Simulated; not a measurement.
# ZrO2: band structure with PBEsol

The system is ZrO2.

```
Zr O
1.0
     5.26000    0.00000    0.00000
     0.00000    5.06800    0.00000
     0.00000    0.00000    5.07700
Zr O
4 8
Direct
  0.53000 0.73300 0.25000
  0.47000 0.26700 0.75000
  0.03000 0.26700 0.25000
  0.97000 0.73300 0.75000
  0.72900 0.46300 0.50000
  0.27100 0.53700 0.00000
  0.22900 0.53700 0.50000
  0.77100 0.46300 0.00000
  0.86100 0.93200 0.39400
  0.13900 0.06800 0.89400
  0.36100 0.06800 0.39400
  0.63900 0.93200 0.89400
```

Measurements of this composition are mostly on another form, of space group No. 14.

- Program: an electronic-structure code
- Task: band structure
- Functional: PBEsol
- Potentials or basis: built-in PAW
- Cutoff: 420 eV (not typed: the program's choice for these potentials)
- k mesh: 5 × 5 × 5
- Occupations: fermi-dirac, width 0.05 eV
- Spin: no spin polarisation
- Path: [["G", "X", "S", "Y", "G", "Z", "U", "R", "T", "Z"], ["Y", "T"], ["U", "X"], ["S", "R"]]
- Points for each segment of the path: 10

```yaml
Pressure: -0.9 GPa
Largest_force: 0.214 eV/Å
Band_gap_on_the_k_mesh: 3.82 eV, indirect (least direct gap 4.02 eV)
Band_gap_along_the_path: 3.82 eV, indirect (least direct gap 3.94 eV)
```

Forces in eV/Å, atoms in the order of the input:
```
Zr   0.051  0.152  0.143
Zr  -0.051 -0.152  0.143
Zr   0.051 -0.152  0.143
Zr  -0.051  0.152  0.143
O    0.063  0.053 -0.130
O   -0.063 -0.053 -0.130
O    0.063 -0.053 -0.130
O   -0.063  0.053 -0.130
O    0.168  0.110 -0.013
O   -0.168 -0.110 -0.013
O    0.168 -0.110 -0.013
O   -0.168  0.110 -0.013
```

Stress tensor (GPa, compression positive):
```
-0.48  0.00  0.00
 0.00 -1.72  0.00
 0.00  0.00 -0.60
```

Levels at the corners of the path, in eV from the valence-band top:
| point | band 46 | band 47 | band 48 | band 49 | band 50 | band 51 |
| --- | --- | --- | --- | --- | --- | --- |
| Γ | -0.30 | -0.14 | 0.00 | 4.34 | 4.37 | 4.58 |
| X | -0.42 | -0.19 | -0.13 | 3.82 | 4.26 | 4.38 |
| S | -0.96 | -0.39 | -0.39 | 3.91 | 3.91 | 4.21 |
| Y | -0.39 | -0.27 | -0.27 | 3.99 | 3.99 | 4.48 |
| Γ | -0.30 | -0.14 | 0.00 | 4.34 | 4.37 | 4.58 |
| Z | -0.69 | -0.45 | -0.45 | 4.51 | 4.51 | 4.89 |
| U | -0.76 | -0.50 | -0.50 | 4.15 | 4.15 | 4.41 |
| R | -0.85 | -0.85 | -0.85 | 4.01 | 4.01 | 4.01 |
| T | -0.73 | -0.73 | -0.73 | 4.46 | 4.46 | 4.46 |
| Z | -0.69 | -0.45 | -0.45 | 4.51 | 4.51 | 4.89 |
| Y | -0.39 | -0.27 | -0.27 | 3.99 | 3.99 | 4.48 |
| T | -0.73 | -0.73 | -0.73 | 4.46 | 4.46 | 4.46 |
| U | -0.76 | -0.50 | -0.50 | 4.15 | 4.15 | 4.41 |
| X | -0.42 | -0.19 | -0.13 | 3.82 | 4.26 | 4.38 |
| S | -0.96 | -0.39 | -0.39 | 3.91 | 3.91 | 4.21 |
| R | -0.85 | -0.85 | -0.85 | 4.01 | 4.01 | 4.01 |

It took 32 s on 4 threads of Arm Neoverse V2 (shared host), peak memory 0.95 GiB.

Caveat: the pressure holds a Pulay correction of +0.7 GPa for the finite cutoff; the PAW data sets come from PBE, with cores solved anew for the run's functional, which leaves a small shift of forces and pressure. Expect the measured gap to be larger: semilocal functionals such as PBEsol lack the derivative discontinuity.
